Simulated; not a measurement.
# CoTe2 (P-3m1): local probes and further properties

Aim: for CoTe2 (P-3m1) in the cell below, make these runs: field gradients and densities at the nuclei; the cell as listed in the source, atoms relaxed.

Program: an electronic-structure code. Level of theory: DFT PBE, scalar-relativistic, plane waves, PAW. These are calculated values, not measurements.

The runs add the D3(BJ) dispersion term to the functional named.

**1. The system as given**

The structure is trigonal, space group P-3m1 (No. 164). Conventional cell: a = 3.737 Å, b = 3.737 Å, c = 5.348 Å, α = 90.00°, β = 90.00°, γ = 120.00°. Co (site symmetry -3m) has 6 Te at 2.53 Å as nearest neighbours. Te (site symmetry 3m) has 3 Co at 2.53 Å as nearest neighbours.

Coordinates:

```
CELL_PARAMETERS angstrom
3.73747 0.00000 0.00000
-1.86874 3.23674 0.00000
0.00000 0.00000 5.34765
ATOMIC_POSITIONS crystal
Co 0.00000 0.00000 0.00000
Te 0.66667 0.33333 0.75247
Te 0.33333 0.66667 0.24753
```

This cell comes from an earlier session at PBE: 21.564 Å³/atom at 0.00 GPa, on a 10×10×6 mesh.

**2. Field gradients and densities at the nuclei**

Contents of input.yaml:

```yaml
crystal:
  lattice:
    - [3.73747005, 0.0, 0.0]
    - [-1.868735025, 3.2367440092, 0.0]
    - [0.0, 0.0, 5.347653776]
  atoms:
    - { symbol: Co, position: [0.0, 0.0, 0.0] }
    - { symbol: Te, position: [0.6666666667, 0.3333333333, 0.7524656836] }
    - { symbol: Te, position: [0.3333333333, 0.6666666667, 0.2475343164] }
basis:
  ecutwfc: 420
  ecutrho_ratio: 4
kpoints:
  mp_grid: { grid: [10, 10, 6] }
hamiltonian:
  xc: pbe
  dispersion: d3bj
scf:
  occupations: { method: gaussian, width: 0.05 }
output:
  forces: true
  stress: true
  eigenvalues: true
  efg: { contact_densities: true, quadrupole_moments_barn: { Co: 0.42 } }
```

The run is started by

```sh
dft run input.yaml --threads 2 --pin off --max-ram 5120MiB --backend cpu --events-out ev --progress --plain --runs-dir out
```

The log of the run, cut to the lines that bear on the results:

```text
Warning: RAYON_NUM_THREADS=2 ignored (pool sized by the plan → 2); use --threads N
Te: output.efg is read without spin–orbit coupling, which moves field gradients at and beside such atoms by some per cent and up to a factor of two; PAW files take it under magnetization.noncollinear and magnetization.spin_orbit
[...]
Pseudopotentials: kind: paw
Pseudopotential: Co, paw, valence charge 17, recommended cutoff 420 eV (normal), Co.paw
Pseudopotential: Te, paw, valence charge 16, recommended cutoff 420 eV (normal), Te.paw
Functional definition: PBE
[...]
Crystal: 3 atoms, lattice volume = 64.692 Å³
Basis set: ecut = 420 eV, 1253 PW (Γ), exchange–correlation on 50×50×72 points (8 copies of the dense FFT grid, shifted against one another)
Bands: 30, of which v1, the nominal top of the filled ones, is band 25 counted from 1 (24 counted from 0)
Symmetry: 12 space group operations
Space group: P-3m1 (ITA 164), of the structure as read, at distance tolerance 4.0e-5 Å
k-points: 72 of 600
[...]
SCF iter   1: F=—  HF=-19088.072597 eV  |F-HF|=—  |Δ(HF+E_count)|=         —  Δρ=7.75e-3  dr2=2.97e-2  ethr=1.77e-3  ⟨swp⟩=6.3  Hψ=9203  notcnv=0
[...]
SCF iter   7: F=-19088.070995 eV  HF=-19088.070995 eV  |F-HF|=1.16e-8  |Δ(HF+E_count)|=   8.67e-9  Δρ=4.32e-6  dr2=1.43e-8  ethr=2.04e-10  ⟨swp⟩=3.3  Hψ=8562  notcnv=0
[...]
SCF converged after 7 iterations
Free energy (F): -19088.070995 eV
[...]
E sigma→0 (E₀):  -19088.070180 eV
Entropy (-TS):   -0.001630 eV (-0.543 meV/atom)
Fermi energy:    13.070605 eV
[...]
--- Forces (eV/Å), atoms counted from 1 ---
  atom   1  Co    -0.00000000     0.00000000     0.00000000
  atom   2  Te     0.00000000     0.00000000     0.00013769
  atom   3  Te     0.00000000    -0.00000000    -0.00013769
[...]
--- Stress (GPa, compression-positive) ---
       -0.001376       0.000000       0.000000
        0.000000      -0.001376      -0.000000
        0.000000       0.000000       0.001310
  P = ⅓ Tr σ = -0.0005 GPa (-0.005 kbar)
--- PAW observables at the nuclei: V_zz in 10²¹ V/m², potentials from the cell's mean, atoms counted from 1 ---
  atom   1  Co V_zz =    +1.763286   η = 0.0000   by run symmetry: allowed   C_q = +17.9071 MHz
            electrostatic potential = -3389.349484 V   contact ρ = 114687.892642 e/Å³
  atom   2  Te V_zz =    +1.958463   η = 0.0000   by run symmetry: allowed
            electrostatic potential = -8651.786936 V   contact ρ = 1468747.593893 e/Å³
  atom   3  Te V_zz =    +1.958463   η = 0.0000   by run symmetry: allowed
            electrostatic potential = -8651.786936 V   contact ρ = 1468747.593893 e/Å³
--- Band table (eV; the first three rows and the last of 72) ---
[...]
```

Run time: 5 s. Hardware: 2 threads of Arm Neoverse V2, shared host; peak memory 0.45 GiB.

Read off: volume 21.564 Å³/atom, pressure 0.00 GPa, no gap.

| site | Vzz (10²¹ V/m²) | η | isotope | CQ (MHz) |
| --- | --- | --- | --- | --- |
| Co1 | 1.763 | 0.00 | 59Co | 17.91 |
| Te2 | 1.958 | 0.00 | - | - |
| Te3 | 1.958 | 0.00 | - | - |

**3. The cell as listed in the source**

input.yaml, as its differences from that of step 2:

```diff
@@ -2,5 +2,5 @@
   lattice:
-    - [3.73747005, 0.0, 0.0]
-    - [-1.868735025, 3.2367440092, 0.0]
-    - [0.0, 0.0, 5.347653776]
+    - [3.7573615681, 0.0, 0.0]
+    - [-1.878680784, 3.2539705691, 0.0]
+    - [0.0, 0.0, 5.627757179]
   atoms:
@@ -23,2 +23,6 @@
   eigenvalues: true
+  populations: true
   efg: { contact_densities: true, quadrupole_moments_barn: { Co: 0.42 } }
+relax:
+  f_tol: 0.01
+  max_steps: 40
```

The run is started by

```sh
dft run input.yaml --threads 2 --pin off --max-ram 5120MiB --backend cpu --events-out ev --progress --plain --runs-dir out
```

The log of the run:

```text
Warning: output.stress: scf.convergence.dr2_threshold = 1e-7 eV (the SCF's general default) is looser than the 3e-10 eV advised for a printed stress (1e-10 eV for each atom of the cell: 3). What an SCF threshold leaves in a stress goes as its square root, and in the free energy as the threshold itself, and one threshold admits the most on a small cell: of the crystals measured, under no hybrid functional and no lock of the moments, on runs that ended without the residual-converged pass, on stresses that held no estimate of that error, the worst erred by over 100 MPa in a component at 1e-7 eV an atom and by under 5 at 1e-10. Every solve of this run answers to scf.convergence.dr2_threshold, and the tensor of one is reported: a single SCF on the reported geometry and on this run's grids (its basis.xc_grid and basis.ecutrho_ratio typed), with scf.convergence.dr2_threshold at 3e-10 eV or tighter, prints it and tightens no other solve. Else set scf.convergence.dr2_threshold to 3e-10 eV or tighter. The threshold is an SCF's pass mark: one that does not reach it within its budget of iterations ends unconverged, or closes short of it on a stop that the run arms, and scf.convergence.dr2_threshold's page says what that costs each kind of run
Warning: RAYON_NUM_THREADS=2 ignored (pool sized by the plan → 2); use --threads N
Te: output.efg is read without spin–orbit coupling, which moves field gradients at and beside such atoms by some per cent and up to a factor of two; PAW files take it under magnetization.noncollinear and magnetization.spin_orbit
Engine: dft, aarch64-unknown-linux-gnu
[... 4 set-up lines as earlier in the session ...]
  parameter kappa = 0.804
  parameter beta = 0.06672455060314922
  exchange = pbe_x(kappa = kappa, mu = beta*pi^2/3)
  correlation = pbe_c(beta = beta)
Crystal: 3 atoms, lattice volume = 68.807 Å³
Basis set: ecut = 420 eV, 1375 PW (Γ), exchange–correlation on 54×54×80 points (8 copies of the dense FFT grid, shifted against one another)
Bands: 30, of which v1, the nominal top of the filled ones, is band 25 counted from 1 (24 counted from 0)
[... 1 set-up line as earlier in the session ...]
Space group: P-3m1 (ITA 164), of the structure as read, at distance tolerance 4.1e-5 Å
k-points: 72 of 600
Non-local potential: Co, projectors of the file, l = 0: 3, l = 1: 2, l = 2: 3, l = 3: 1
Non-local potential: Te, projectors of the file, l = 0: 2, l = 1: 2, l = 2: 2, l = 3: 2
PAW form: soft (Blöchl's): semilocal exchange-correlation on the pseudo side does not see the compensation charge
PAW one-centre angular grid: Co, 590 points (default); XC on 64 Gauss nodes
PAW one-centre angular grid: Te, 590 points (default); XC on 64 Gauss nodes
Initial density: superposition of atomic densities (neutral atoms: chi_scale 0, normalization atom), corrected by the library's trained network
Initial wavefunctions: pseudopotential atomic-orbital guess
Functional: x = pbe(κ = 0.804, μ = 0.2195149727645171), c = pbe(β = 0.06672455060314922)
SCF iter   1: F=—  HF=-19088.000117 eV  |F-HF|=—  |Δ(HF+E_count)|=         —  Δρ=7.13e-3  dr2=2.82e-2  ethr=1.77e-3  ⟨swp⟩=6.2  Hψ=9217  notcnv=0
preconditioner: auto → LDOS  [metal: Δε(μ)=0.012 eV  Ē_g=8.020 eV  σ=0.050 eV  W_gap=0.13  n_scr=22 (ndim 8)  ℏωp=20.5 eV  f_vac=0.016  D(μ)=2.35/eV (n_scr^D=22)  β→1.0]
SCF iter   2: F=—  HF=-19088.000093 eV  |F-HF|=—  |Δ(HF+E_count)|=   2.36e-5  Δρ=5.60e-3  dr2=1.13e-2  ethr=5.74e-5  ⟨swp⟩=2.0  Hψ=3641  notcnv=0  defer=96
SCF iter   3: F=—  HF=-19087.998877 eV  |F-HF|=—  |Δ(HF+E_count)|=   1.22e-3  Δρ=1.19e-3  dr2=9.48e-4  ethr=2.31e-5  ⟨swp⟩=2.0  Hψ=2798  notcnv=0  defer=96
SCF iter   4: F=—  HF=-19087.998867 eV  |F-HF|=—  |Δ(HF+E_count)|=   1.01e-5  Δρ=2.97e-4  dr2=3.77e-5  ethr=1.93e-6  ⟨swp⟩=1.0  Hψ=2057  notcnv=0  defer=96
SCF iter   5: F=—  HF=-19087.998881 eV  |F-HF|=—  |Δ(HF+E_count)|=   1.43e-5  Δρ=1.22e-4  dr2=7.86e-6  ethr=7.70e-8  ⟨swp⟩=2.1  Hψ=2851  notcnv=0  defer=96
SCF iter   6: F=-19087.998881 eV  HF=-19087.998882 eV  |F-HF|=2.31e-7  |Δ(HF+E_count)|=   5.99e-7  Δρ=3.46e-5  dr2=4.17e-7  ethr=5.10e-9  ⟨swp⟩=9.1  Hψ=9307  notcnv=0
SCF 1 converged in 6 iterations: F = -19087.998881 eV  dr2 = 4.17e-7
relax step   1: F+E_penalty+E_count = -19087.99888140 eV  Δ(F+E_penalty+E_count) = +0.000e0 eV  max|allowed force component| = 5.138e-1 eV/Å  Δτ_max = 0.0000 Å  (6 SCF iters, dr2 threshold 2.50e-6 eV, accepted)
Initial density: handed on by an earlier stage of this run
Initial wavefunctions: those handed on with the density
iter 1 solved again at ethr=1.60e-4 eV; its pass at ethr=3.10e-3 eV (dr2=7.86e-2 eV) is discarded
SCF iter   1: F=—  HF=-19087.999823 eV  |F-HF|=—  |Δ(HF+E_count)|=         —  Δρ=1.11e-2  dr2=7.64e-2  ethr=1.60e-4  ⟨swp⟩=1.2  Hψ=9409  notcnv=0  defer=92
preconditioner: auto → LDOS  [insulator: Δε(μ)=0.049 eV  Ē_g=8.251 eV  σ=0.050 eV  W_gap=0.51  n_scr=22 (ndim 8)  ℏωp=20.5 eV  f_vac=0.027  D(μ)=1.41/eV (n_scr^D=2)  ε∞_Penn≈7.2  β→1.0]
SCF iter   2: F=—  HF=-19088.001137 eV  |F-HF|=—  |Δ(HF+E_count)|=   1.31e-3  Δρ=1.25e-2  dr2=7.36e-2  ethr=1.56e-4  ⟨swp⟩=3.1  Hψ=3781  notcnv=0  defer=92
SCF iter   3: F=—  HF=-19087.992934 eV  |F-HF|=—  |Δ(HF+E_count)|=   8.20e-3  Δρ=5.21e-3  dr2=1.25e-2  ethr=1.50e-4  ⟨swp⟩=2.4  Hψ=3525  notcnv=0  defer=94
SCF iter   4: F=—  HF=-19087.991512 eV  |F-HF|=—  |Δ(HF+E_count)|=   1.42e-3  Δρ=7.11e-4  dr2=2.63e-4  ethr=2.56e-5  ⟨swp⟩=2.0  Hψ=2770  notcnv=0  defer=98
SCF iter   5: F=—  HF=-19087.991480 eV  |F-HF|=—  |Δ(HF+E_count)|=   3.22e-5  Δρ=1.42e-4  dr2=6.02e-6  ethr=3.37e-8  ⟨swp⟩=8.7  Hψ=11717  notcnv=0
SCF iter   6: F=-19087.991484 eV  HF=-19087.991484 eV  |F-HF|=2.94e-7  |Δ(HF+E_count)|=   3.99e-6  Δρ=3.65e-5  dr2=5.19e-7  ethr=1.23e-8  ⟨swp⟩=5.9  Hψ=7992  notcnv=0
SCF 2 converged in 6 iterations: F = -19087.991484 eV  dr2 = 5.19e-7
relax step   2: F+E_penalty+E_count = -19087.99148391 eV  Δ(F+E_penalty+E_count) = +7.397e-3 eV  max|allowed force component| = 5.923e-1 eV/Å  Δτ_max = 0.1139 Å  (6 SCF iters, dr2 threshold 1.65e-5 eV, rejected (line search))
SCF iter   1: F=—  HF=-19088.029581 eV  |F-HF|=—  |Δ(HF+E_count)|=         —  Δρ=6.25e-3  dr2=2.47e-2  ethr=4.16e-4  ⟨swp⟩=4.5  Hψ=5453  notcnv=0  defer=102
preconditioner: auto → LDOS  [metal: Δε(μ)=0.040 eV  Ē_g=8.113 eV  σ=0.050 eV  W_gap=0.40  n_scr=22 (ndim 8)  ℏωp=20.5 eV  f_vac=0.018  D(μ)=1.52/eV (n_scr^D=8)  β→1.0]
SCF iter   2: F=—  HF=-19088.029584 eV  |F-HF|=—  |Δ(HF+E_count)|=   3.35e-6  Δρ=6.73e-3  dr2=2.03e-2  ethr=5.05e-5  ⟨swp⟩=2.8  Hψ=4332  notcnv=0  defer=101
SCF iter   3: F=—  HF=-19088.027614 eV  |F-HF|=—  |Δ(HF+E_count)|=   1.97e-3  Δρ=2.93e-3  dr2=4.02e-3  ethr=4.14e-5  ⟨swp⟩=2.0  Hψ=2945  notcnv=0  defer=101
SCF iter   4: F=—  HF=-19088.027222 eV  |F-HF|=—  |Δ(HF+E_count)|=   3.92e-4  Δρ=4.95e-4  dr2=1.12e-4  ethr=8.21e-6  ⟨swp⟩=2.0  Hψ=2207  notcnv=0  defer=101
SCF iter   5: F=—  HF=-19088.027216 eV  |F-HF|=—  |Δ(HF+E_count)|=   5.97e-6  Δρ=8.19e-5  dr2=3.49e-6  ethr=2.29e-7  ⟨swp⟩=2.1  Hψ=2764  notcnv=0  defer=101
SCF iter   6: F=—  HF=-19088.027212 eV  |F-HF|=—  |Δ(HF+E_count)|=   3.66e-6  Δρ=2.02e-5  dr2=1.33e-7  ethr=7.13e-9  ⟨swp⟩=3.0  Hψ=3648  notcnv=0  defer=101
SCF iter   7: F=-19088.027213 eV  HF=-19088.027213 eV  |F-HF|=1.15e-9  |Δ(HF+E_count)|=   1.33e-7  Δρ=5.51e-6  dr2=1.24e-8  ethr=2.04e-10  ⟨swp⟩=11.0  Hψ=8791  notcnv=0
SCF 3 converged in 7 iterations: F = -19088.027213 eV  dr2 = 1.24e-8
relax step   3: F+E_penalty+E_count = -19088.02721259 eV  Δ(F+E_penalty+E_count) = -2.833e-2 eV  max|allowed force component| = 9.149e-3 eV/Å  Δτ_max = 0.0551 Å  (7 SCF iters, accepted)
SCF converged after 7 iterations
Free energy (F): -19088.027213 eV
Harris-Foulkes:  -19088.027213 eV  (|F-HF|=1.15e-9)
Internal energy: -19088.025194 eV  (E = F + TS)
E sigma→0 (E₀):  -19088.026203 eV
Entropy (-TS):   -0.002018 eV (-0.673 meV/atom)
Fermi energy:    11.971333 eV
--- Per-component energies (eV) ---
  E_band       = -776.572118
  E_kinetic    = 818.042857
  E_local      = -6543.792514  (includes V_loc(G=0)·N_el)
  E_nonlocal   = -162.321346
  E_hartree    = 3390.285364
  E_xc         = -408.106473
  E_vxc        = -414.304687  (∫ρ·V_xc dr)
  E_paw        = -10843.374804  (= ΣΔE_a)
  E_vpaw       = -1254.771112  (= ΣTr[D̂ρ^β])
  E_aug_tail   = -0.000264  (compensation charges beyond the density's cutoff)
  E_ewald      = -5337.370442
  E_disp       = -1.387572  (pairwise vdW)
  E_smearing   = -0.002018  (= −TS)
  E_closure    = -0.000000  (closes the sum)
  Σ components = -19088.027213   (vs F -19088.027213, Δ=0.00e0)
--- Forces (eV/Å), atoms counted from 1 ---
  atom   1  Co    -0.00000000     0.00000000     0.00000000
  atom   2  Te    -0.00000000    -0.00000000    -0.00914857
  atom   3  Te    -0.00000000     0.00000000     0.00914857
  max |Σ_I F_I| component: 1.73e-18 eV/Å
--- Stress (GPa, compression-positive) ---
       -2.273208      -0.000000      -0.000000
       -0.000000      -2.273208       0.000000
        0.000000       0.000000      -3.155859
  P = ⅓ Tr σ = -2.5674 GPa (-25.674 kbar)
--- PAW observables at the nuclei: V_zz in 10²¹ V/m², potentials from the cell's mean, atoms counted from 1 ---
  atom   1  Co V_zz =    +1.748081   η = 0.0000   by run symmetry: allowed   C_q = +17.7527 MHz
            electrostatic potential = -3388.110654 V   contact ρ = 114687.420076 e/Å³
  atom   2  Te V_zz =    -0.032999   η = 0.0000   by run symmetry: allowed
            electrostatic potential = -8650.606742 V   contact ρ = 1468748.470298 e/Å³
  atom   3  Te V_zz =    -0.032999   η = 0.0000   by run symmetry: allowed
            electrostatic potential = -8650.606742 V   contact ρ = 1468748.470298 e/Å³
--- Band table (eV; the first three rows and the last of 72) ---
  k-point 0: bands = ["-82.5283", "-45.8672", "-45.8367", "-45.8367", "-25.0684", "-25.0684", "-25.0611", "-25.0611", "-25.0582", "-25.0575", "-25.0561", "-25.0561", "-25.0448", "-25.0448", "-1.5654", "1.2898", "6.1353", "8.9679", "8.9679", "10.6831", "10.6831", "11.1305", "12.7846", "12.7846", "14.0252", "14.0836", "14.0836", "16.4845", "18.6148", "18.9614"]
  k-point 1: bands = ["-82.5282", "-45.8672", "-45.8366", "-45.8366", "-25.0679", "-25.0679", "-25.0613", "-25.0613", "-25.0583", "-25.0574", "-25.0565", "-25.0565", "-25.0448", "-25.0448", "-1.4727", "1.0066", "6.6216", "8.9841", "8.9841", "10.6806", "10.6806", "11.0898", "12.6843", "12.6843", "13.4048", "14.2130", "14.2130", "16.5676", "18.7797", "18.7797"]
  k-point 2: bands = ["-82.5282", "-45.8672", "-45.8367", "-45.8367", "-25.0666", "-25.0666", "-25.0620", "-25.0620", "-25.0584", "-25.0572", "-25.0570", "-25.0570", "-25.0448", "-25.0448", "-1.2303", "0.4480", "7.7629", "9.0172", "9.0172", "10.6761", "10.6761", "10.8218", "12.2664", "12.5139", "12.5139", "14.4492", "14.4492", "16.8404", "18.4614", "18.4614"]
  k-point 71: bands = ["-82.5281", "-45.8670", "-45.8380", "-45.8377", "-25.0683", "-25.0666", "-25.0661", "-25.0595", "-25.0544", "-25.0541", "-25.0508", "-25.0458", "-25.0442", "-25.0433", "1.0226", "1.1630", "6.7646", "6.8613", "7.4490", "8.5946", "10.0247", "10.0785", "10.8536", "11.1806", "11.2552", "13.9917", "14.2662", "18.2984", "18.5820", "19.4684"]
--- Relaxed structure (3 steps of the walk, 2 accepted, 0 SCFs on fresh bases) ---
  F+E_penalty+E_count = -19088.02721259 eV   max|allowed force component| = 9.149e-3 eV/Å
  atoms:
    - { symbol: Co, position: [-6.44211484708261e-34, 3.2881707356915e-35, -4.1099225873969483e-19] }
    - { symbol: Te, position: [0.6666666666666666, 0.3333333333333333, 0.7622478203023346] }
    - { symbol: Te, position: [0.33333333333333326, 0.6666666666666666, 0.23775217969766546] }
--- Löwdin populations: 3 sites ---
  site symbol       q [e]
     0     Co     16.7256
     1     Te     15.9848
     2     Te     15.9848
  spilling = 0.006220 (of n_electrons = 49.000000)
```

It took 13 s on 2 threads of Arm Neoverse V2, shared host; peak memory 0.49 GiB.

Relaxation path:

```csv
step,energy from step 1 (meV/atom),largest force component (eV/Å)
1,0.0,0.514
2,2.5,0.592
3,-9.4,0.009
```

Step 1 is the start. Step 2 was tried and not accepted.

Read off: volume 22.936 Å³/atom, pressure -2.57 GPa, a metal on this mesh.

```
site  Vzz (10²¹ V/m²)     η  isotope  CQ (MHz)
 Co1            1.748  0.00     59Co     17.75
 Te2           -0.033  0.00        -         -
 Te3           -0.033  0.00        -         -
```

**4. What came out**

| quantity | value |
| --- | --- |
| largest field gradient | 1.96 × 10²¹ V/m² at Te2 |
| largest field gradient (listed cell) | 1.75 × 10²¹ V/m² at Co1 |
| pressure at the listed cell | -2.6 GPa |

What this shows: At the listed cell this level shows -2.6 GPa: it wants a smaller volume, 21.56 against 22.94 Å³/atom. Spin polarisation wasn't allowed in this run. Spin–orbit coupling is left out, though the cell holds Te; it can open a gap where p bands cross.
